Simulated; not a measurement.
SCF log, NiPbF6

System: NiPbF6, a measured crystal structure (space group R-3); the cell holds 8 atoms. Source: COD entry 1527520; the sample's temperature and pressure aren't taken into account, and it need not be the stable phase.

All numbers below come from DFT, r2SCAN, PAW, plane waves, scalar-relativistic.

Input:

```yaml
crystal:
  lattice:
    - [2.60499949, 1.50399716, 4.66667]
    - [-2.60499949, 1.50399716, 4.66667]
    - [0.0, -3.00799431, 4.66667]
  atoms:
    - { symbol: Pb, position: [0.5, 0.5, 0.5] }
    - { symbol: Ni, position: [0.0, 0.0, 0.0] }
    - { symbol: F, position: [0.239, 0.619, 0.902] }
    - { symbol: F, position: [0.902, 0.239, 0.619] }
    - { symbol: F, position: [0.619, 0.902, 0.239] }
    - { symbol: F, position: [0.761, 0.381, 0.098] }
    - { symbol: F, position: [0.098, 0.761, 0.381] }
    - { symbol: F, position: [0.381, 0.098, 0.761] }
hamiltonian:
  xc: r2scan
  pseudopotentials: { kind: paw }
basis:
  ecutwfc: 500
kpoints:
  mp_grid: { grid: [4, 4, 4] }
scf:
  occupations: { method: fermi_dirac, width: 0.1 }
  lower_state_search: "off"
output:
  forces: true
  stress: true
  write_density: true
  write_potential: true
  elf: true
  volumetric_format: npy
```

Command:
```sh
dft run input.yaml --threads 2 --pin off --max-ram 5120MiB --backend cpu --events-out ev --progress --plain --runs-dir out
```

Program output, abridged:

```
Pseudopotentials: kind: paw
Pseudopotential: Pb, paw, valence charge 14, recommended cutoff 500 eV (meta_gga), Pb.paw
Pseudopotential: Ni, paw, valence charge 18, recommended cutoff 500 eV (meta_gga), Ni.paw
Pseudopotential: F, paw, valence charge 7, recommended cutoff 500 eV (meta_gga), F.paw
Functional definition: r2SCAN
Crystal: 8 atoms, lattice volume = 109.702 Å³
Basis set: ecut = 500 eV, 2807 PW (Γ), exchange–correlation on 180×180×180 points (64 copies of the dense FFT grid, shifted against one another)
Bands: 45, of which v1, the nominal top of the filled ones, is band 37 counted from 1 (36 counted from 0)
Symmetry: 6 space group operations
Space group: R-3 (ITA 148), of the structure as read, at distance tolerance 4.8e-5 Å
k-points: 14 of 64
Non-local potential: Pb, projectors of the file, l = 0: 2, l = 1: 2, l = 2: 2, l = 3: 2
Non-local potential: Ni, projectors of the file, l = 0: 3, l = 1: 2, l = 2: 3, l = 3: 1
Non-local potential: F, projectors of the file, l = 0: 2, l = 1: 2, l = 2: 1
PAW frozen core: Pb, regenerated for the run's functional (the file was generated under x = pbe(κ = 0.804, μ = 0.2195149727645171), c = pbe(β = 0.06672455060314922))
PAW frozen core: Ni, regenerated for the run's functional (the file was generated under x = pbe(κ = 0.804, μ = 0.2195149727645171), c = pbe(β = 0.06672455060314922))
PAW frozen core: F, regenerated for the run's functional (the file was generated under x = pbe(κ = 0.804, μ = 0.2195149727645171), c = pbe(β = 0.06672455060314922))
Initial density: superposition of atomic densities (neutral atoms: chi_scale 0, normalization atom), corrected by the library's trained network
Initial wavefunctions: pseudopotential atomic-orbital guess
Functional: x = r2scan, c = r2scan; τ floored in thin density (d = 2e-4 eV/Å³)
SCF iter   1: F=-22622.990518 eV  HF=-22622.957692 eV  |F-HF|=3.28e-2  |Δ(HF+E_count)|=         —  Δρ=1.22e-2  dr2=1.31e-1  dr2_τ=2.05e-1  ethr=1.77e-3  ⟨swp⟩=6.1  Hψ=2579  notcnv=0  defer=2
preconditioner: auto → LDOS  [metal: Δε(μ)=0.150 eV  Ē_g=17.114 eV  σ=0.100 eV  W_gap=0.33  n_scr=26 (ndim 8)  ℏωp=28.8 eV  f_vac=0.198  D(μ)=4.68/eV (n_scr^D=46)  β→1.0]
SCF iter   2: F=-22623.038241 eV  HF=-22623.059495 eV  |F-HF|=2.13e-2  |Δ(HF+E_count)|=   1.02e-1  Δρ=6.46e-3  dr2=2.36e-2  dr2_τ=3.14e-3  ethr=1.77e-4  ⟨swp⟩=2.1  Hψ=1354  notcnv=0  defer=24
SCF iter   3: F=-22623.047384 eV  HF=-22623.052136 eV  |F-HF|=4.75e-3  |Δ(HF+E_count)|=   7.36e-3  Δρ=3.16e-3  dr2=5.91e-3  dr2_τ=2.66e-4  ethr=3.19e-5  ⟨swp⟩=2.0  Hψ=1266  notcnv=0  defer=24
SCF iter   4: F=-22623.046764 eV  HF=-22623.050822 eV  |F-HF|=4.06e-3  |Δ(HF+E_count)|=   1.31e-3  Δρ=2.17e-3  dr2=4.35e-3  dr2_τ=7.12e-5  ethr=7.99e-6  ⟨swp⟩=2.0  Hψ=1197  notcnv=0  defer=24
SCF iter   5: F=-22623.048553 eV  HF=-22623.050447 eV  |F-HF|=1.89e-3  |Δ(HF+E_count)|=   3.75e-4  Δρ=1.50e-3  dr2=1.94e-3  dr2_τ=1.38e-5  ethr=5.87e-6  ⟨swp⟩=1.0  Hψ=662  notcnv=0  defer=24
SCF iter   6: F=-22623.049975 eV  HF=-22623.050301 eV  |F-HF|=3.26e-4  |Δ(HF+E_count)|=   1.46e-4  Δρ=6.11e-4  dr2=3.48e-4  dr2_τ=2.36e-6  ethr=2.62e-6  ⟨swp⟩=1.0  Hψ=662  notcnv=0  defer=24
SCF iter   7: F=-22623.050231 eV  HF=-22623.050277 eV  |F-HF|=4.58e-5  |Δ(HF+E_count)|=   2.37e-5  Δρ=2.28e-4  dr2=4.94e-5  dr2_τ=2.97e-7  ethr=4.70e-7  ⟨swp⟩=1.0  Hψ=662  notcnv=0  defer=24
SCF iter   8: F=-22623.050420 eV  HF=-22623.050421 eV  |F-HF|=4.76e-7  |Δ(HF+E_count)|=   1.44e-4  Δρ=2.56e-5  dr2=5.61e-7  dr2_τ=1.87e-8  ethr=6.68e-8  ⟨swp⟩=2.0  Hψ=648  notcnv=0  defer=24
SCF iter   9: F=-22623.050421 eV  HF=-22623.050421 eV  |F-HF|=4.43e-9  |Δ(HF+E_count)|=   1.48e-8  Δρ=5.07e-6  dr2=1.33e-8  dr2_τ=1.17e-9  ethr=1.35e-10  ⟨swp⟩=15.4  Hψ=4868  notcnv=0
SCF 1 converged in 9 iterations: F = -22623.050421 eV  dr2 = 1.33e-8
  greatest PAW one-centre occupation: 1.001 electrons in one spin orbital (limit 2), on the Ni atom at site 1 (counted from 0), in its partial waves of l = 1
SCF converged after 9 iterations
Free energy (F): -22623.050421 eV
Harris-Foulkes:  -22623.050421 eV  (|F-HF|=4.43e-9)
Internal energy: -22622.900018 eV  (E = F + TS)
E sigma→0 (E₀):  -22622.975219 eV
Entropy (-TS):   -0.150403 eV (-18.800 meV/atom)
Fermi energy:    4.589790 eV
--- Per-component energies (eV) ---
  E_band       = -923.223874
  E_kinetic    = 1806.208463
  E_local      = -10163.910795  (includes V_loc(G=0)·N_el)
  E_nonlocal   = 1439.142309
  E_hartree    = 4103.076172
  E_xc         = -751.121872
  E_vxc        = -942.078921  (∫ρ·V_xc dr)
  E_paw        = -13307.830273  (= ΣΔE_a)
  E_vpaw       = -1337.277229  (= ΣTr[D̂ρ^β])
  E_aug_tail   = 0.007014  (compensation charges beyond the density's cutoff)
  E_vtau       = 68.539666  (kinetic-family band-sum trace: ∫τ·v_τ [+ j·A + Jᵃ·Aᵃ] dr)
  E_ewald      = -5748.948121
  E_core_change = 0.477085  (= ΣΔE_core)
  E_smearing   = -0.150403  (= −TS)
  E_closure    = 0.000000  (closes the sum)
  Σ components = -22623.050421   (vs F -22623.050421, Δ=0.00e0)
--- Forces (eV/Å), atoms counted from 1 ---
  atom   1  Pb     0.00000000     0.00000000     0.00000000
  atom   2  Ni     0.00000000     0.00000000     0.00000000
  atom   3  F     -0.66157208    -0.14172431     0.44670195
  atom   4  F      0.45352289    -0.50207608     0.44670195
  atom   5  F      0.20804919     0.64380038     0.44670195
  atom   6  F      0.66157208     0.14172431    -0.44670195
  atom   7  F     -0.45352289     0.50207608    -0.44670195
  atom   8  F     -0.20804919    -0.64380038    -0.44670195
  max |Σ_I F_I| component: 2.22e-16 eV/Å
--- Stress (GPa, compression-positive) ---
       -1.882542       0.000080      -0.000000
       -0.000080      -1.882542       0.000000
        0.000000       0.000000      -0.504760
  P = ⅓ Tr σ = -1.4233 GPa (-14.233 kbar)
--- Band table (eV; the first three rows and the last of 14) ---
  k-point 0: bands = ["-102.7869", "-61.7131", "-61.7131", "-61.6781", "-20.3777", "-19.8765", "-19.8765", "-19.7053", "-19.6862", "-19.6862", "-12.3218", "-12.3218", "-12.3139", "-12.1207", "-12.1207", "-4.6804", "-1.8656", "-1.8656", "-1.4190", "-0.8016", "-0.8016", "-0.7339", "-0.4261", "-0.4261", "-0.0419", "0.0075", "0.6893", "0.6893", "0.9867", "0.9867", "1.0162", "1.0886", "1.0886", "2.9967", "3.0559", "3.0559", "4.6603", "4.8709", "4.8709", "12.4417", "12.5134", "13.3044", "13.3044", "16.5222", "16.8053"]
  k-point 1: bands = ["-102.7869", "-61.7131", "-61.7131", "-61.6781", "-20.2780", "-19.9040", "-19.8828", "-19.7819", "-19.6948", "-19.6768", "-12.3218", "-12.3191", "-12.3113", "-12.1252", "-12.1195", "-4.5596", "-2.1830", "-1.8692", "-1.6649", "-0.8066", "-0.7312", "-0.6034", "-0.3507", "-0.1829", "0.1572", "0.2567", "0.4661", "0.6894", "0.7470", "0.8882", "0.9821", "1.0773", "1.1214", "2.9960", "3.0141", "3.0607", "4.7326", "4.7807", "5.1333", "11.5541", "12.8078", "13.1666", "14.2948", "16.0836", "16.4898"]
  k-point 2: bands = ["-102.7869", "-61.7131", "-61.7131", "-61.6781", "-20.0558", "-20.0247", "-19.9121", "-19.8775", "-19.6967", "-19.6615", "-12.3223", "-12.3172", "-12.3085", "-12.1291", "-12.1177", "-4.4017", "-2.5183", "-1.9255", "-1.7149", "-0.7664", "-0.6876", "-0.4612", "-0.2534", "-0.2437", "-0.0230", "0.4994", "0.6388", "0.7352", "0.7944", "0.8759", "0.8973", "0.9212", "1.1040", "2.9212", "3.0071", "3.0827", "4.5909", "4.6998", "5.5436", "11.1109", "12.8098", "13.3740", "14.4093", "15.9067", "16.4548"]
  k-point 13: bands = ["-102.7869", "-61.7131", "-61.7131", "-61.6781", "-20.0619", "-20.0456", "-19.8931", "-19.8931", "-19.6688", "-19.6688", "-12.3210", "-12.3210", "-12.3103", "-12.1269", "-12.1269", "-4.2237", "-2.2328", "-1.9187", "-1.9187", "-0.5134", "-0.5134", "-0.5129", "-0.3977", "-0.3977", "0.1630", "0.2197", "0.2605", "0.6562", "0.6562", "0.8808", "0.8808", "1.0543", "1.0543", "3.0286", "3.0286", "3.0454", "4.6308", "4.6308", "5.5825", "10.7389", "13.5516", "13.5516", "14.2946", "15.6963", "17.2556"]
```

Among 10 converged runs of this cell from various starts and settings, this end is 186 meV/atom above the lowest found (spin-polarised, site moments Ni2 1.70 μB, total 2.00 μB per cell, a gap of 0.77 eV on the k-mesh).

A semilocal functional without U tends to delocalise d and f electrons, and can give a metal where the real compound is an insulator. Gaps of semilocal functionals run low against measured ones. With one magnetic atom in the cell its copies can only be parallel; orders in a larger cell may lie lower.

The run took 9.4 s on 2 threads of Arm Neoverse V1, with other jobs on the host, peak memory 0.84 GiB.
